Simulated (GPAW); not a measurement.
CaF2 (Fluorite):

```
CELL_PARAMETERS angstrom
0.00000 2.73100 2.73100
2.73100 0.00000 2.73100
2.73100 2.73100 0.00000
ATOMIC_POSITIONS crystal
Ca 0.00000 0.00000 0.00000
F 0.75000 0.75000 0.75000
F 0.25000 0.25000 0.25000
```

```yaml
Program: GPAW 26.7.0
Task: single point
Functional: PBE
Potentials_or_basis: GPAW PAW data sets (gpaw-data 1.2.1)
Cutoff: 800 eV
Basis: pw
k_mesh: 8 × 8 × 8
Occupations: fermi-dirac, width 0.05 eV
Spin: no spin polarisation
```

On this cell: pressure 1.1 GPa; largest force zero by symmetry; band gap on the k mesh 7.28 eV, indirect (least direct gap 7.54 eV).

The same run follows on a disturbed copy (atoms moved at random, drawn with an rms of 0.05 Å):

```xyz
3
Lattice="0.0000 2.7310 2.7310 2.7310 0.0000 2.7310 2.7310 2.7310 0.0000" Properties=species:S:1:pos:R:3 pbc="T T T"
Ca   -0.0491    0.0212    0.0300
F     4.1303    4.0994    4.0892
F     1.3152    1.3500    1.3442
```

Q: What does the disturbed cell give?

A: The energy moves by +8.1 meV/atom; pressure 1.4 GPa; largest force 0.410 eV/Å; band gap on the k mesh 7.26 eV, indirect (least direct gap 7.51 eV).

Forces in eV/Å, atoms in the order of the input:
```
Ca   0.173 -0.157 -0.218
F   -0.404  0.027  0.066
F    0.231  0.130  0.151
```

Stress tensor (GPa, compression positive):
```
1.49 0.05 0.05
0.05 1.33 0.98
0.05 0.98 1.30
```

A k mesh can miss the band edges.

Of two timed runs behind this (PBE single point; inputs of 3 atoms), the shorter needed 24 s of wall time and the longer 3.4 min, on one thread of Arm Neoverse V2. The hosts were shared with other jobs, which can slow a run.
